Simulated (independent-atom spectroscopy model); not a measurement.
## Rb₄I₂O: calculated X-ray and electron spectroscopy data

Density 3.593 g/cm³ (from a DFT-relaxed cell); formula mass 612 g/mol; mass fractions Rb 55.9 %, I 41.5 %, O 2.6 %.

**X-ray fluorescence.** Simulated primary fluorescence of a thick homogeneous sample (Sherman equation, xraylib cascade cross sections); no secondary enhancement or detector response. Only a fixed set of main lines is modelled (Kα, Kβ; from Sc Lℓ, Lη, Lα, Lβ1-4,6,15, Lγ1-3; from Gd Mα and Mβ, which are rough), and Siegbahn partners within 80 eV are merged at their weighted mean. Lines under 1 keV or 0.3 % are left out.

Conditions: 17.479 keV photons, incidence 60°, take-off 40° from the surface.

```
energy (keV)  assignment  relative intensity  depth (μm)
      13.375    Rb Kα1,2               100.0          19
      14.958    Rb Kβ1,3                17.8          22
      15.185      Rb Kβ2                 2.1          23
```

The depth is the 1/e sampling depth of each line in this geometry.

**Photoelectron survey.** Simulated without chemical shifts from Dirac-Slater cross sections, dipole angular factors and TPP-2M paths; analyser transmission is flat. The TPP-2M gap parameter is set to 0, which shortens the paths if the solid is an insulator. Listed are full shells bound by more than 14 eV, with kinetic energy above 150 eV and area above 1 % of the strongest (a doublet is listed only if both partners pass the cuts on binding and kinetic energy, and then whole if its stronger partner passes 1 %); Auger lines and the 2s levels of N, O and F are left out, and shallow levels are bands in real solids.

Conditions: photon energy 1253.6 eV, 90° between source and analyser.

```
binding energy (eV)  assignment  relative intensity
               15.3    Rb 4p3/2                 7.0
               16.3    Rb 4p1/2                 3.6
               30.5       Rb 4s                 4.3
               48.9     I 4d5/2                20.5
               50.6     I 4d3/2                14.2
              112.0    Rb 3d5/2                44.0
              113.0    Rb 3d3/2                30.3
              123.0        I 4p                25.2
              186.0        I 4s                 7.2
              239.1    Rb 3p3/2                58.5
              248.7    Rb 3p1/2                29.7
              326.7       Rb 3s                24.5
              532.0        O 1s                 9.7
              619.3     I 3d5/2               100.0
              630.8     I 3d3/2                67.6
              875.0     I 3p3/2                32.5
              931.0     I 3p1/2                13.2
             1072.0        I 3s                 7.5
```
